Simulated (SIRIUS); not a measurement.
Input of a SIRIUS 7.10.0 run:

sirius.json

```json
{
  "control": {
    "processing_unit": "cpu",
    "verbosity": 2,
    "num_bands_to_print": 23,
    "print_forces": true,
    "print_stress": true
  },
  "parameters": {
    "electronic_structure_method": "pseudopotential",
    "xc_functionals": ["XC_GGA_X_PBE", "XC_GGA_C_PBE"],
    "gk_cutoff": 9.1,
    "pw_cutoff": 18.2,
    "ngridk": [9, 9, 7],
    "shiftk": [0, 0, 0],
    "smearing": "fermi_dirac",
    "smearing_width": 0.0018374661,
    "num_bands": 23,
    "num_mag_dims": 0,
    "num_dft_iter": 100,
    "energy_tol": 1e-08,
    "density_tol": 1e-06
  },
  "iterative_solver": {
    "type": "davidson",
    "min_tolerance": 1e-09,
    "tolerance_scale": [0.1, 0.25]
  },
  "mixer": {
    "type": "anderson",
    "beta": 0.7,
    "max_history": 8
  },
  "settings": {
    "tol_ne": 1e-10,
    "pseudo_grid_cutoff": 6.5
  },
  "unit_cell": {
    "lattice_vectors": [
      [5.38637601218, 0.0, 0.0],
      [0.0, 5.38637601218, 0.0],
      [0.0, 0.0, 7.29623256718]
    ],
    "atom_coordinate_units": "lattice",
    "atom_types": ["Ir", "Nb"],
    "atom_files": {
      "Nb": "Nb.json",
      "Ir": "Ir.json"
    },
    "atoms": {
      "Ir": [
        [0.002112, -0.002984, -0.001083]
      ],
      "Nb": [
        [0.500366, 0.511145, 0.49203]
      ]
    }
  }
}
```

Potentials or basis: PseudoDojo 0.4.1 PBE standard (scalar relativistic).

Run with:

```console
$ upf_to_json Nb.upf
$ upf_to_json Ir.upf
$ OMP_NUM_THREADS=1 sirius.scf --input=sirius.json --output=out.json --task=0
```

Problem. What does it give for the pressure?

Solution. 6.3 GPa.

Problem. Estimate the band gap on the k mesh.

Solution. None (metal or under the smearing width).

Forces on the atoms (eV/Å):
```
Ir  -0.026  0.209 -0.267
Nb   0.026 -0.209  0.267
```

Spin-orbit coupling is left out, which matters for the levels of Ir.

The PBE single point behind this (2 atoms in its input) took 7.6 min of wall time on one thread of Arm Neoverse V1. The host was shared with other jobs, which can slow a run.
